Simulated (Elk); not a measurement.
**Momentum density of ThAs (Fm-3m)**

```yaml
crystal:
  lattice:
    - [0.00000, 2.98600, 2.98600]
    - [2.98600, 0.00000, 2.98600]
    - [2.98600, 2.98600, 0.00000]
  atoms:
    - { symbol: Th, position: [0.00000, 0.00000, 0.00000] }
    - { symbol: As, position: [0.50000, 0.50000, 0.50000] }
```

Level of theory, where no other is named: LDA, all-electron APW+lo in Elk 11.2.3 with local patches, scalar-relativistic. k mesh 8×8×8, Fermi-Dirac smearing of 0.027 eV, RKmax 7.5. Cell and positions are as listed in the database, not relaxed.

The momentum density of the 37 electrons in bands (cores left out) is summed up to 8 bohr⁻¹ and integrated over planes: J(p) = ∬ ρ(p) d²p⊥, in electrons a cell per bohr⁻¹, impulse approximation, no correlation correction.

Q: What are the directional profiles (Cartesian directions)?

A: 

| p (bohr⁻¹) | J[100] | J[110] | J[111] |
| --- | --- | --- | --- |
| 0.00 | 12.151 | 11.895 | 12.054 |
| 0.25 | 11.611 | 11.566 | 11.474 |
| 0.50 | 10.222 | 10.370 | 10.271 |
| 0.75 | 7.503 | 7.869 | 8.137 |
| 1.00 | 5.742 | 5.346 | 5.189 |
| 1.25 | 3.741 | 3.820 | 3.836 |
| 1.50 | 3.174 | 3.190 | 3.207 |
| 1.75 | 2.856 | 2.861 | 2.853 |
| 2.00 | 2.591 | 2.595 | 2.592 |
| 2.25 | 2.382 | 2.355 | 2.352 |
| 2.50 | 2.083 | 2.111 | 2.102 |
| 2.75 | 1.838 | 1.829 | 1.835 |
| 3.00 | 1.570 | 1.560 | 1.565 |
| 3.25 | 1.327 | 1.317 | 1.308 |
| 3.50 | 1.063 | 1.077 | 1.077 |
| 3.75 | 0.869 | 0.873 | 0.878 |
| 4.00 | 0.710 | 0.712 | 0.708 |

Q: How many electrons have |p| along the first direction under 4 bohr⁻¹?

A: Twice the area under J[100] is 32.50 (the cutoff trims the planes, and the coarse grid in p adds an error of a per cent or so) of 37; the rest lies at higher momentum, in the tails that orthogonality to the cores and any tightly bound shells give, or beyond the cutoff.

Known limits: no spin-orbit coupling on heavy atoms; this read-out of Elk was held against a second program or published values on a few crystals only; momentum cutoff trims the tails of tight shells; anisotropy of a metal carries mesh noise.

The Elk run behind this (2 atoms in its input, one SCF iteration) took 96 s (wall time) on one thread of Arm Neoverse V2. The command was `OMP_NUM_THREADS=1 elk`. The host was shared, so the time is rough.
